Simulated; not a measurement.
Space group Pm-3m (No. 221). a = 3.066 Å, b = 3.066 Å, c = 3.066 Å, α = 90.00°, β = 90.00°, γ = 90.00°
```csv
atom,site,symmetry,x,y,z
Ti,1b,m-3m,0.5000,0.5000,0.5000
Ru,1a,m-3m,0.0000,0.0000,0.0000
```

Equation of state of this TiRu structure (not necessarily the ground state), with shape and atoms relaxed at each volume where symmetry leaves them free. It has no gap at any of these volumes. Theory: DFT r2SCAN, scalar-relativistic, plane waves, PAW.

Plane waves to 500 eV, a k mesh through Γ of 14×14×14 on the computed 2-atom cell and Gaussian smearing (0.10 eV); no spin polarisation.

```
V (Å³/atom) E − E(largest V) (meV/atom) P (GPa)
     13.548                         7.80    16.20
     13.980                       -23.73     7.45
     14.413                       -33.45     0.00
     14.845                       -24.62    -6.34
     15.277                         0.00   -11.76
```

Q: Fit a third-order Birch–Murnaghan equation to E(V).

A: V0 = 14.41 Å³/atom, B0 = 229 GPa, B0' = 4.4.

Wall-clock times with 2 atoms in the input, where recorded: r2SCAN single point (4 runs), 9.2 to 9.9 s each; r2SCAN cell relaxation, 31 s. They ran on one thread of Arm Neoverse V1. This isn't a like-for-like benchmark. The hosts were shared, so the times are rough. The program was a development build.
